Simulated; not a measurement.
Runs of the program on MnS. Symmetry: F-43m, No. 216, cubic system. Conventional cell: a = 4.947 Å, b = 4.947 Å, c = 4.947 Å, α = 90.00°, β = 90.00°, γ = 90.00°. Mn (site symmetry -43m) is surrounded by 4 S at 2.14 Å. Around S (site symmetry -43m) lie 4 Mn at 2.14 Å. The cell is a database's computed one.

```csv
task,level,spin,U,fixed moment (μB),k mesh,cutoff (eV),points for each segment of the path,hubbard projectors,double counting,pressure (GPa),moment (μB)
single point,PBE,"collinear, program default start",-,0.0,8 × 8 × 8,420,-,-,-,(a),0.00
single point,PBE,"collinear, ferromagnetic start",-,3.0,8 × 8 × 8,420,-,-,-,23.6,3.00
single point,PBE,"collinear, ferromagnetic start",-,8.0,8 × 8 × 8,420,-,-,-,106.4,8.00
band structure,r2SCAN+U,"collinear, ferromagnetic start",Mn d U = 1 eV,-,9 × 9 × 9,500,14,ortho-atomic (the default),fll (the default),43.8,4.19
single point,PBE,"collinear, ferromagnetic start",-,4.0,8 × 8 × 8,420,-,-,-,38.2,4.00
```

Alike in all rows: potentials or basis built-in PAW; cell as given; smearing fermi-dirac 0.05 eV.

Problem. Estimate the missing entries.

Solution. (a) 2.8.

Caveats: the total moment is fixed, so each spin has its own Fermi level (some runs); the thresholds are loose for stress (some runs); a cell with one magnetic atom can't hold antiferromagnetic order, which such compounds often take (some runs); the pressure on the cell as given is tens of GPa (some runs); the magnetic or orbital state may not be the lowest (some runs); the PAW data sets come from PBE, with cores solved anew for the run's functional, which leaves a small shift of forces and pressure (some runs).

Wall time of the runs with 2 atoms in the input: PBE single point (4 runs), 0.51 to 0.9 s each; r2SCAN+U band structure, 14 s. They ran on 2 threads of AMD EPYC 9R45 (Zen 5). Launch command: `dft run input.yaml --threads 2 --pin off --max-ram 5632MiB --backend cpu --events-out ev --progress --plain --runs-dir out`. This isn't a like-for-like benchmark. The hosts were shared with other jobs. The program was a development build.
